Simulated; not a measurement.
V: the effect of functional

Crystal: V.

```
V
1.0
     2.58682    0.00000    0.00000
    -1.29341    2.24025    0.00000
     0.00000    0.00000    4.69163
V
2
Direct
  0.33333 0.66667 0.25000
  0.66667 0.33333 0.75000
```

This isn't the form of V at room conditions, which is bcc.

The cell isn't the ideal one: volume scaled by 0.98.

Alike in all runs:

```yaml
Program: an electronic-structure code
Task: single point
Potentials_or_basis: all-electron LAPW, scalar-relativistic
Basis_error_allowed: 0.001 eV/atom
k_mesh: 12 × 12 × 6
Occupations: fermi-dirac, width 0.05 eV
Spin: collinear spin, ferromagnetic start
Starting_moments: "[2.0, 2.0] μB"
```

One run gave: pressure -9.7 GPa. Which functional did it use?
A. PBEsol
B. r2SCAN
C. LDA

C.

| functional | cutoff | pressure (GPa) |
| --- | --- | --- |
| LDA | 265 eV (chosen from the basis error) | -9.7 |
| PBEsol | 266 eV (chosen from the basis error) | -3.9 |
| r2SCAN | 266 eV (chosen from the basis error) | 0.4 |

Caveats: the starting moments weren't kept.

Wall times with 2 atoms in the input: LDA single point, 15 s on 2 threads of Arm Neoverse V1; PBEsol single point, 17 s on 2 threads of Arm Neoverse V2; r2SCAN single point, 38 s on 2 threads of Arm Neoverse V1. This isn't a like-for-like benchmark. The hosts were shared, and the program was a development build.
